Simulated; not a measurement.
**Cu-63 NMR of the central transition in Cu4SnP10**

Cell: a computed structure from the Materials Project (it need not be an observed phase), atoms as given.

```yaml
crystal:
  lattice:
    - [3.62827, 2.09479, 5.90987]
    - [-3.62827, 2.09479, 5.90987]
    - [0.00000, -4.18957, 5.90987]
  atoms:
    - { symbol: Cu, position: [0.00067, 0.00067, 0.00067] }
    - { symbol: Cu, position: [0.87482, 0.37217, 0.37217] }
    - { symbol: Cu, position: [0.37217, 0.37217, 0.87482] }
    - { symbol: Cu, position: [0.37217, 0.87482, 0.37217] }
    - { symbol: Sn, position: [0.42741, 0.42741, 0.42741] }
    - { symbol: P, position: [0.99536, 0.99536, 0.50625] }
    - { symbol: P, position: [0.99536, 0.50625, 0.99536] }
    - { symbol: P, position: [0.87335, 0.87335, 0.87335] }
    - { symbol: P, position: [0.87404, 0.87404, 0.38099] }
    - { symbol: P, position: [0.98889, 0.50459, 0.50459] }
    - { symbol: P, position: [0.50625, 0.99536, 0.99536] }
    - { symbol: P, position: [0.87404, 0.38099, 0.87404] }
    - { symbol: P, position: [0.38099, 0.87404, 0.87404] }
    - { symbol: P, position: [0.50459, 0.98889, 0.50459] }
    - { symbol: P, position: [0.50459, 0.50459, 0.98889] }
```

Atoms are numbered from 1 in the order listed; like atoms form one site, named after its first atom.

The numbers come from a DFT calculation (PBE, plane waves and PAW (field gradients read without the response of the frozen cores, which leaves them typically 4 to 6 % off), scalar-relativistic, 420 eV cutoff, Γ-centred 6×6×6 k-points, Fermi–Dirac smearing 0.05 eV).

Cu-63 has I = 3/2 and Q = -220.0 mb (Pyykkö 2018); at 9.4 T its Larmor frequency is ν₀ = 106.2 MHz. Only the quadrupole interaction is simulated: positions count from each site's isotropic chemical shift, and shift anisotropy, dipolar and J coupling are left out.

(1) Give C_Q, η, the quadrupolar product P_Q = |C_Q|(1 + η²/3)^½, the second-order isotropic shift and the breadth of the pattern (static powder) for each Cu site.

Results:

(1) 

```csv
site,first shell,C_Q (MHz),η,P_Q (MHz),δ_QIS (ppm),breadth (kHz)
Cu1,4 P at 2.25–2.26 Å,3.35,0.00,3.35,-24.9,13.8
Cu2,3 P at 2.23–2.24 Å; also 1 Sn at 2.90 Å,-34.1,0.26,34.5,-2639,1755
```

δ_QIS = −(ν_Q²/30ν₀²)[I(I+1) − 3/4](1 + η²/3) × 10⁶ ppm with ν_Q = 3|C_Q|/[2I(2I−1)]; it falls as 1/B₀² in ppm, and the breadth as 1/B₀ in kHz.

An axis of threefold or higher order runs through Cu1, so V_zz lies along it and η is zero. At Cu2 V_zz stands upright on the plane through its three neighbours (within 3°).

With ν_Q/ν₀ up to 0.16, terms beyond second order are no longer negligible.

Semilocal functionals underestimate gradients at Cu(I) with two or three neighbours, in Cu₂O by a fifth to nearly a half. With a gap of 0.3 eV under a smearing of 0.05 eV the band edges are partly filled, so small gradients can hang on the smearing and the k-mesh.

Run time: the run behind this (15 atoms in its input) took 2.4 min of wall time on one thread of Arm Neoverse V1. The command was `dft run input.yaml --threads 1 --pin off --max-ram 2560MiB --backend cpu --events-out ev --progress --plain --runs-dir out`. The host was shared with other jobs. The program was a development build.
